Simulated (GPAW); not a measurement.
# TlCl (Pm-3m) in GPAW: further runs

Aim: see how the results for TlCl move with the level of theory and the settings. Levels: PBE, PBE+D3(BJ), PBE+D4, PBEsol+D3(BJ). Tasks: single point, relaxation of cell and atoms.

All numbers are computed with GPAW 26.7.0; they aren't measurements. Logs are shortened: lines on timing, memory, paths and dates and some standing lists are left out, and cuts for length are marked. The log counts tension as positive stress, the text compression.

## (1) The structure

Symmetry: Pm-3m, No. 221, cubic system. Conventional cell: a = 3.834 Å, b = 3.834 Å, c = 3.834 Å, α = 90.00°, β = 90.00°, γ = 90.00°. Tl (site symmetry m-3m) is surrounded by 8 Cl at 3.32 Å. Around Cl (site symmetry m-3m) lie 8 Tl at 3.32 Å.

## (2) Single point, PBE

Contents of run.py:

```python
from ase.dft.bandgap import bandgap
from ase.io import read, write
from ase.units import GPa
from gpaw import GPAW, PW

atoms = read('POSCAR')

calc = GPAW(mode=PW(600),
            xc='PBE',
            kpts={'size': (7, 7, 7), 'gamma': True},
            occupations={'name': 'methfessel-paxton', 'order': 0, 'width': 0.027000000000000003},
            nbands=19,
            convergence={'density': 1e-05, 'energy': 1e-05},
            maxiter=150,
            txt='gpaw.txt')
atoms.calc = calc
energy = atoms.get_potential_energy()
forces = atoms.get_forces()
stress = atoms.get_stress()
calc.write('gs.gpw')
write('result.traj', atoms)
print(f'Energy: {energy:.6f} eV')
print('Forces (eV/A):')
print(forces.round(4))
print('Stress (GPa):', (stress / GPa).round(3))
print('Fermi level:', round(calc.get_fermi_level(), 4), 'eV')
print(f'Gap: {bandgap(calc)[0]:.4f} eV, direct: {bandgap(calc, direct=True)[0]:.4f} eV')
```

Contents of POSCAR:

```
TlCl
1.0
    3.8340000000      0.0000000000      0.0000000000
    0.0000000000      3.8340000000      0.0000000000
    0.0000000000      0.0000000000      3.8340000000
Tl Cl
1 1
Direct
    0.0000000000      0.0000000000      0.0000000000
    0.5000000000      0.5000000000      0.5000000000
```

Potentials or basis: GPAW PAW data sets (gpaw-data 1.2.1), pw.

The run is started by

```bash
$ OMP_NUM_THREADS=1 python run.py
```

gpaw.txt:

```text
__  _  _
 | _ |_)|_||  |
 |__||  | ||/\| - 26.7.0

Input parameters:
  mode=PW(ecut=600.0),
  convergence={'density': 1e-05, 'energy': 1e-05},
  kpts=MonkhorstPack(size=(7, 7, 7), gamma=True),
  maxiter=150,
  nbands=19,
  occupations=Occupations(name='methfessel-paxton', order=0, width=0.027000000000000003),
  xc=XC(name='PBE')

Diagonalizing LCAO Hamiltonian
Converting LCAO to pw mode
   .--------.
  /|        |
 * |        |
 | |  Cl    |
 | |        |
 | .--------.
 |/        /
 Tl-------*

Atoms  # Å, Bohr magnetons
|   | symbol |        x |        y |        z |    initial magnetic moments |
|---|--------|----------|----------|----------|-----------------------------|
| 0 |     Tl | 0.000000 | 0.000000 | 0.000000 | ( 0.0000,  0.0000,  0.0000) |
| 1 |     Cl | 1.917000 | 1.917000 | 1.917000 | ( 0.0000,  0.0000,  0.0000) |

Unit cell  # Å
| periodic |        x |        y |        z |  lengths |    angles |
|----------|----------|----------|----------|----------|-----------|
|      yes | 3.834000 | 0.000000 | 0.000000 | 3.834000 | 90.000000 |
|      yes | 0.000000 | 3.834000 | 0.000000 | 3.834000 | 90.000000 |
|      yes | 0.000000 | 0.000000 | 3.834000 | 3.834000 | 90.000000 |

Number of symmetries: 48
Symmetry operations  # r_c * U_cc + t_c -> r_c
|    | kind |            matrix            |
|----|------|------------------------------|
|  0 |  E   |  1, 0, 0,  0, 1, 0,  0, 0, 1 |
|  1 |  σ   |  1, 0, 0,  0, 1, 0,  0, 0,-1 |
|  2 |  σ   |  1, 0, 0,  0, 0, 1,  0, 1, 0 |
|  3 |  C4  |  1, 0, 0,  0, 0, 1,  0,-1, 0 |
|  4 |  C4  |  1, 0, 0,  0, 0,-1,  0, 1, 0 |
|  5 |  σ   |  1, 0, 0,  0, 0,-1,  0,-1, 0 |
|  6 |  σ   |  1, 0, 0,  0,-1, 0,  0, 0, 1 |
|  7 |  C2  |  1, 0, 0,  0,-1, 0,  0, 0,-1 |
|  8 |  σ   |  0, 1, 0,  1, 0, 0,  0, 0, 1 |
|  9 |  C2  |  0, 1, 0,  1, 0, 0,  0, 0,-1 |
| 10 |  C3  |  0, 1, 0,  0, 0, 1,  1, 0, 0 |
| 11 |  S6  |  0, 1, 0,  0, 0, 1, -1, 0, 0 |
| 12 |  S6  |  0, 1, 0,  0, 0,-1,  1, 0, 0 |
| 13 |  C3  |  0, 1, 0,  0, 0,-1, -1, 0, 0 |
| 14 |  C4  |  0, 1, 0, -1, 0, 0,  0, 0, 1 |
| 15 |  S4  |  0, 1, 0, -1, 0, 0,  0, 0,-1 |
| 16 |  C3  |  0, 0, 1,  1, 0, 0,  0, 1, 0 |
| 17 |  S6  |  0, 0, 1,  1, 0, 0,  0,-1, 0 |
| 18 |  σ   |  0, 0, 1,  0, 1, 0,  1, 0, 0 |
| 19 |  C4  |  0, 0, 1,  0, 1, 0, -1, 0, 0 |
| 20 |  C2  |  0, 0, 1,  0,-1, 0,  1, 0, 0 |
| 21 |  S4  |  0, 0, 1,  0,-1, 0, -1, 0, 0 |
| 22 |  S6  |  0, 0, 1, -1, 0, 0,  0, 1, 0 |
| 23 |  C3  |  0, 0, 1, -1, 0, 0,  0,-1, 0 |
| 24 |  S6  |  0, 0,-1,  1, 0, 0,  0, 1, 0 |
| 25 |  C3  |  0, 0,-1,  1, 0, 0,  0,-1, 0 |
| 26 |  C4  |  0, 0,-1,  0, 1, 0,  1, 0, 0 |
| 27 |  σ   |  0, 0,-1,  0, 1, 0, -1, 0, 0 |
| 28 |  S4  |  0, 0,-1,  0,-1, 0,  1, 0, 0 |
| 29 |  C2  |  0, 0,-1,  0,-1, 0, -1, 0, 0 |
| 30 |  C3  |  0, 0,-1, -1, 0, 0,  0, 1, 0 |
| 31 |  S6  |  0, 0,-1, -1, 0, 0,  0,-1, 0 |
| 32 |  C4  |  0,-1, 0,  1, 0, 0,  0, 0, 1 |
| 33 |  S4  |  0,-1, 0,  1, 0, 0,  0, 0,-1 |
| 34 |  S6  |  0,-1, 0,  0, 0, 1,  1, 0, 0 |
| 35 |  C3  |  0,-1, 0,  0, 0, 1, -1, 0, 0 |
| 36 |  C3  |  0,-1, 0,  0, 0,-1,  1, 0, 0 |
| 37 |  S6  |  0,-1, 0,  0, 0,-1, -1, 0, 0 |
| 38 |  σ   |  0,-1, 0, -1, 0, 0,  0, 0, 1 |
| 39 |  C2  |  0,-1, 0, -1, 0, 0,  0, 0,-1 |
| 40 |  σ   | -1, 0, 0,  0, 1, 0,  0, 0, 1 |
| 41 |  C2  | -1, 0, 0,  0, 1, 0,  0, 0,-1 |
| 42 |  C2  | -1, 0, 0,  0, 0, 1,  0, 1, 0 |
| 43 |  S4  | -1, 0, 0,  0, 0, 1,  0,-1, 0 |
| 44 |  S4  | -1, 0, 0,  0, 0,-1,  0, 1, 0 |
| 45 |  C2  | -1, 0, 0,  0, 0,-1,  0,-1, 0 |
| 46 |  C2  | -1, 0, 0,  0,-1, 0,  0, 0, 1 |
| 47 |  i   | -1, 0, 0,  0,-1, 0,  0, 0,-1 |

BZ-sampling:
  Number of BZ points: 343
  Number of IBZ points: 20

  Monkhorst-Pack size: [7, 7, 7]
  Monkhorst-Pack shift: [0, 0, 0]

K-points  # in reciprocal-cell coordinates
|     |                                coordinates |     weight |
|-----|--------------------------------------------|------------|
|   0 | (  0.00000000,   0.00000000,   0.00000000) | 0.00291545 |
|   1 | (  0.14285714,   0.00000000,   0.00000000) | 0.01749271 |
|   2 | (  0.14285714,   0.14285714,   0.00000000) | 0.03498542 |
|   3 | (  0.14285714,   0.14285714,   0.14285714) | 0.02332362 |
|   4 | (  0.28571429,   0.00000000,   0.00000000) | 0.01749271 |
|   5 | (  0.28571429,   0.14285714,   0.00000000) | 0.06997085 |
|   6 | (  0.28571429,   0.14285714,   0.14285714) | 0.06997085 |
|   7 | (  0.28571429,   0.28571429,   0.00000000) | 0.03498542 |
|   8 | (  0.28571429,   0.28571429,   0.14285714) | 0.06997085 |
|   9 | (  0.28571429,   0.28571429,   0.28571429) | 0.02332362 |
| ... |                                            |            |
|  19 | (  0.42857143,   0.42857143,   0.42857143) | 0.02332362 |

Plane wave coefficients: 1896
Cutoff: 600.0 eV

Spin-components: 1 (collinear spins)
Bands:           19
Projectors:      11
Spin-degeneracy: 2
Datatype:        complex128

Parallelization:
  kpt:    1
  domain: 1
  band:   1

Density:
  Valence electrons: 20.0
  Components: 1
  Grid points: [24 24 24]
  Charge: 0.0  # |e|

Potential:
  Grid points: [24 24 24]

species:
  Tl:
    name:    Thallium
    Z:       81.0
    valence: 13
    core:    68
    charge:  0.0  # [|e|]
    compensation charges:
      type: gauss
      rc: 0.38  # [Å]
      lmax: 2
    cutoffs:
      filter: 2.11  # [Å]
      core: 2.55  # [Å]
    projectors
    | kind |    occ | energy [eV] | rcut [Å] |
    |------|--------|-------------|----------|
    |   6s |  2.000 |      -9.493 |    1.212 |
    |   6p |  1.000 |      -2.379 |    1.270 |
    |   5d | 10.000 |     -15.517 |    1.191 |
    |    s |        |      17.718 |    1.212 |
    |    p |        |      24.832 |    1.270 |
    |    d |        |      11.695 |    1.191 |

    Using partial waves for Tl as LCAO basis

  Cl:
    name:    Chlorine
    Z:       17.0
    valence: 7
    core:    10
    charge:  0.0  # [|e|]
    compensation charges:
      type: gauss
      rc: 0.25  # [Å]
      lmax: 2
    cutoffs:
      filter: 1.40  # [Å]
      core: 1.49  # [Å]
    projectors
    | kind |    occ | energy [eV] | rcut [Å] |
    |------|--------|-------------|----------|
    |   3s |  2.000 |     -20.689 |    0.794 |
    |   3p |  5.000 |      -8.594 |    0.794 |
    |    s |        |       6.523 |    0.794 |
    |    p |        |      18.617 |    0.794 |
    |    d |        |       0.000 |    0.794 |

    Using partial waves for Cl as LCAO basis

Reference energy: -562599.929667  # eV

eigensolver:
  PPCG
  Converge bands: occupied
  niter=2

density mixing:
  MSR1-Mixer
  Pratt-step length: 0.05
  Maximum mixing coefficient: 0.75
  Old densities: 10
  SVD Regularization: 0.005
  Good broyden scale: 1.0
  Trust region scale: 1.0
  Backstep threshold: 4.0
  History deletion threshold: 6.0
  Fourier metric: weight=20.0, sigma=0.015

occupation numbers:
  Methfessel-Paxton:
    width: 0.0270  # eV
    order: 0

poisson solver:
  ecut: 4800.0  # eV

xc functional:
  name: PBE with 2 nearest neighbor stencil

convergence criteria:
- Maximum integral of absolute [dens]ity change: 1e-05 electrons / valence electron
- Maximum [total energy] change in last 3 cyles: 1e-05 eV / valence electron
- Maximum integral of absolute [eigenst]ate change: 4e-08 eV^2 / valence electron
maximum number of iterations: 150

SCF iterations
|iter     | |      energy | eigst |  dens |
|---------|-|-------------|-------|-------|
|iter:   1| |   -6.591343 | -0.80 |       |
|iter:   2| |   -6.513610 | -2.45 | -1.31 |
|iter:   3| |   -6.235850 | -1.91 | -1.35 |
|iter:   4| |   -6.234398 | -3.80 | -1.87 |
|iter:   5| |   -6.234673 | -4.33 | -2.26 |
|iter:   6| |   -6.234715 | -5.74 | -3.12 |
|iter:   7| |   -6.234724c| -6.63 | -3.53 |
|iter:   8| |   -6.234724c| -7.92c| -4.60 |
|iter:   9| |   -6.234724c| -8.12c| -5.21c|

Converged in 9 steps
Energy contributions relative to reference atoms: (reference = -562599.929667)

Energy contributions:
  Kinetic:          12.593404
  Coulomb:         -13.024730
  Zero:              0.069271
  External:          0.000000
  Xc:               -5.872669
  Entropy:           0.000000
  Spinorbit:         0.000000
  ----------------------------
  Free energy:      -6.234724
  Extrapolated:     -6.234724

dipole moment: (-15.884854, -15.884854, -15.884854)  # |e|*Ang

Fermi level: 4.241
Eigenvalues  # (at kpt = [0.000, 0.000, 0.000])
| band index |      eig [eV] | occ [0-2] |
|------------|---------------|-----------|
|          0 |       -10.508 |     2.000 |
|        ... |               |           |
|          2 |        -6.653 |     2.000 |
|          3 |        -6.411 |     2.000 |
|          4 |        -6.411 |     2.000 |
|          5 |        -6.411 |     2.000 |
|          6 |        -1.234 |     2.000 |
|          7 |         1.744 |     2.000 |
|          8 |         1.744 |     2.000 |
|          9 |         1.744 |     2.000 |
|         10 |        11.050 |     0.000 |
|         11 |        11.050 |     0.000 |
|         12 |        11.050 |     0.000 |
|         13 |        11.073 |     0.000 |
|         14 |        11.073 |     0.000 |
|         15 |        15.847 |     0.000 |
|         16 |        17.192 |     0.000 |
|         17 |        17.192 |     0.000 |
|         18 |        17.192 |     0.000 |

Gap: 2.493 eV
Transition (v -> c):
  (s=0, k=10, n=9, [0.43, 0.00, 0.00]) -> (s=0, k=10, n=10, [0.43, 0.00, 0.00])
No difference between direct/indirect transitions

Forces  # eV/Ang
|       x |       y |       z |
|---------|---------|---------|
| 0.00000 | 0.00000 | 0.00000 |  # Tl   0
| 0.00000 | 0.00000 | 0.00000 |  # Cl   1

Stress tensor  # eV/Ang^3
|         x |         y |         z |
|-----------|-----------|-----------|
| -0.007076 |  0.000000 |  0.000000 |
|  0.000000 | -0.007076 |  0.000000 |
|  0.000000 |  0.000000 | -0.007076 |

# Writing to gs.gpw (mode='')
```

Wall time 11 s (1 thread of Intel Xeon at 2.70GHz, shared host); peak memory 0.16 GiB.

What came out:

```yaml
Free_energy: -6.2347 eV
Pressure: 1.1 GPa
Band_gap_on_the_k_mesh: 2.49 eV, direct
```

Levels at points of the mesh, in eV from the valence-band top:
| k point | band 8 | band 9 | band 10 | band 11 | band 12 | band 13 |
| --- | --- | --- | --- | --- | --- | --- |
| (0.00, 0.00, 0.00) | -1.38 | -1.38 | -1.38 | 7.92 | 7.92 | 7.92 |

Caveat: spin-orbit coupling is left out, which as a rule narrows the gap of such compounds by several tenths of an eV; an odd mesh through Γ misses points on the zone boundary, where band edges often lie.

## (3) Single point, PBE

Changes to run.py since step 2:

```diff
@@ -1,3 +1,4 @@
+from ase import Atoms
 from ase.dft.bandgap import bandgap
-from ase.io import read, write
+from ase.io import write
 from ase.units import GPa
@@ -5,3 +6,9 @@
 
-atoms = read('POSCAR')
+atoms = Atoms(['Tl', 'Cl'],
+              cell=[[3.834, 0.0, 0.0],
+                    [0.0, 3.834, 0.0],
+                    [0.0, 0.0, 3.834]],
+              scaled_positions=[[0.0, 0.0, 0.0],
+                                [0.5, 0.5, 0.5]],
+              pbc=True)
 
@@ -10,3 +17,3 @@
             kpts={'size': (7, 7, 7), 'gamma': True},
-            occupations={'name': 'methfessel-paxton', 'order': 0, 'width': 0.027000000000000003},
+            occupations={'name': 'methfessel-paxton', 'order': 0, 'width': 0.028000000000000004},
             nbands=19,
```

Potentials or basis: GPAW PAW data sets (gpaw-data 1.2.1), pw.

The run is started by

```bash
$ OMP_NUM_THREADS=1 python run.py
```

gpaw.txt:

```text
__  _  _
 | _ |_)|_||  |
 |__||  | ||/\| - 26.7.0

Input parameters:
  mode=PW(ecut=600.0),
  convergence={'density': 1e-05, 'energy': 1e-05},
  kpts=MonkhorstPack(size=(7, 7, 7), gamma=True),
  maxiter=150,
  nbands=19,
  occupations=Occupations(name='methfessel-paxton', order=0, width=0.028000000000000004),
  xc=XC(name='PBE')

Diagonalizing LCAO Hamiltonian
Converting LCAO to pw mode
   .--------.
  /|        |
 * |        |
 | |  Cl    |
 | |        |
 | .--------.
 |/        /
 Tl-------*

Atoms  # Å, Bohr magnetons
|   | symbol |        x |        y |        z |    initial magnetic moments |
|---|--------|----------|----------|----------|-----------------------------|
| 0 |     Tl | 0.000000 | 0.000000 | 0.000000 | ( 0.0000,  0.0000,  0.0000) |
| 1 |     Cl | 1.917000 | 1.917000 | 1.917000 | ( 0.0000,  0.0000,  0.0000) |

Unit cell  # Å
| periodic |        x |        y |        z |  lengths |    angles |
|----------|----------|----------|----------|----------|-----------|
|      yes | 3.834000 | 0.000000 | 0.000000 | 3.834000 | 90.000000 |
[... 206 lines left out ...]
  Coulomb:         -13.024730
  Zero:              0.069271
  External:          0.000000
  Xc:               -5.872669
  Entropy:           0.000000
  Spinorbit:         0.000000
  ----------------------------
  Free energy:      -6.234724
  Extrapolated:     -6.234724

dipole moment: (-15.884854, -15.884854, -15.884854)  # |e|*Ang

Fermi level: 4.241
Eigenvalues  # (at kpt = [0.000, 0.000, 0.000])
| band index |      eig [eV] | occ [0-2] |
|------------|---------------|-----------|
|          0 |       -10.508 |     2.000 |
|        ... |               |           |
|          2 |        -6.653 |     2.000 |
|          3 |        -6.411 |     2.000 |
|          4 |        -6.411 |     2.000 |
|          5 |        -6.411 |     2.000 |
|          6 |        -1.234 |     2.000 |
|          7 |         1.744 |     2.000 |
[... 9 lines left out ...]
|         17 |        17.192 |     0.000 |
|         18 |        17.192 |     0.000 |

Gap: 2.493 eV
Transition (v -> c):
  (s=0, k=10, n=9, [0.43, 0.00, 0.00]) -> (s=0, k=10, n=10, [0.43, 0.00, 0.00])
No difference between direct/indirect transitions

Forces  # eV/Ang
|        x |        y |        z |
|----------|----------|----------|
| -0.00000 | -0.00000 | -0.00000 |  # Tl   0
|  0.00000 |  0.00000 |  0.00000 |  # Cl   1

Stress tensor  # eV/Ang^3
|         x |         y |         z |
|-----------|-----------|-----------|
| -0.007076 |  0.000000 |  0.000000 |
|  0.000000 | -0.007076 |  0.000000 |
|  0.000000 |  0.000000 | -0.007076 |

# Writing to gs.gpw (mode='')
```

stdout:

```text
Energy: -6.234724 eV
Forces (eV/A):
[[-0. -0. -0.]
 [ 0.  0.  0.]]
Stress (GPa): [-1.134 -1.134 -1.134  0.     0.     0.   ]
Fermi level: 4.2407 eV
Gap: 2.4934 eV, direct: 2.4934 eV
```

Run time: 11 s. Hardware: 1 thread of Intel Xeon at 2.70GHz, shared host; peak memory 0.16 GiB.

Results:

```
Free energy            : -6.2347 eV
Pressure               : 1.1 GPa
Band gap on the k mesh : 2.49 eV, direct
```

Caveat: spin-orbit coupling is left out, which as a rule narrows the gap of such compounds by several tenths of an eV; an odd mesh through Γ misses points on the zone boundary, where band edges often lie.

## (4) Relaxation of cell and atoms, PBE+D3(BJ)

Contents of run.py:

```python
from ase.calculators.mixing import SumCalculator
from ase.filters import FrechetCellFilter
from ase.io import read, write
from ase.optimize import BFGS
from dftd3.ase import DFTD3
from gpaw import GPAW, PW

atoms = read('TlCl.xyz')

calc = GPAW(mode=PW(600),
            xc='PBE',
            kpts={'size': (7, 7, 7), 'gamma': True},
            occupations={'name': 'fermi-dirac', 'width': 0.05},
            nbands=19,
            convergence={'density': 1e-05, 'forces': 0.0001},
            maxiter=150,
            txt='gpaw.txt')
atoms.calc = SumCalculator([calc, DFTD3(method='pbe', damping='d3bj')])
opt = BFGS(FrechetCellFilter(atoms), trajectory='relax.traj', logfile='-')
done = opt.run(fmax=0.01, steps=60)
calc.write('gs.gpw')
write('result.traj', atoms)
print('Converged:', done)
print('Cell:', atoms.cell.cellpar().round(4))
print('Volume:', round(atoms.get_volume(), 4))
print(atoms.get_scaled_positions().round(5))
```

Contents of TlCl.xyz:

```xyz
2
Lattice="3.8340000000 0.0000000000 0.0000000000 0.0000000000 3.8340000000 0.0000000000 0.0000000000 0.0000000000 3.8340000000" Properties=species:S:1:pos:R:3 pbc="T T T"
Tl     0.0000000000      0.0000000000      0.0000000000
Cl     1.9170000000      1.9170000000      1.9170000000
```

The run is started by

```bash
$ OMP_NUM_THREADS=1 python run.py
```

It took 79 s on 1 thread of Intel Xeon at 2.70GHz, shared host; peak memory 0.25 GiB.

It converged, with:

```
Free energy                            : -6.7780 eV
Relaxed volume                         : 30.03 Å³/atom
Relaxed cell                           : a = 3.916 Å, b = 3.916 Å, c = 3.916 Å, α = 90.00°, β = 90.00°, γ = 90.00°
Space group after relaxing (to 0.05 Å) : Pm-3m (No. 221)
Energy gained by relaxing              : 16.8 meV/atom
Ionic steps                            : 8
Pressure after relaxing                : 0.0 GPa
Band gap on the k mesh                 : 2.57 eV, direct
Dispersion energy per atom             : -0.267 eV
```

The path:
| step | energy change (eV) | largest force (eV/Å) | pressure (GPa) | volume (Å³) |
| --- | --- | --- | --- | --- |
| 1 | 0.0000 | 0.0000 | 0.30 | 56.36 |
| 2 | -0.0002 | 0.0000 | 0.32 | 56.42 |
| 3 | -0.0043 | 0.0000 | 1.16 | 57.35 |
| 4 | -0.0212 | 0.0000 | 2.43 | 58.65 |
| 5 | -0.0284 | 0.0000 | -1.39 | 61.17 |
| 6 | -0.0335 | 0.0000 | -0.29 | 60.22 |
| 7 | -0.0335 | 0.0000 | 0.15 | 59.97 |
| 8 | -0.0336 | 0.0000 | -0.01 | 60.05 |

Final structure:
```yaml
crystal:
  lattice:
    - [3.91596, 0.00000, 0.00000]
    - [0.00000, 3.91596, 0.00000]
    - [0.00000, 0.00000, 3.91596]
  atoms:
    - { symbol: Tl, position: [0.00000, 0.00000, 0.00000] }
    - { symbol: Cl, position: [0.50000, 0.50000, 0.50000] }
```

Levels at points of the mesh, in eV from the valence-band top:
```csv
k point,band 7,band 8,band 9,band 10,band 11,band 12,band 13,band 14
"(0.00, 0.00, 0.00)",-4.25,-1.13,-1.13,-1.13,7.65,7.65,7.65,8.07
```

Caveat: the real-space grid changes only in steps as the cell moves; spin-orbit coupling is left out, which as a rule narrows the gap of such compounds by several tenths of an eV; an odd mesh through Γ misses points on the zone boundary, where band edges often lie.

[end of part 1 of 2]
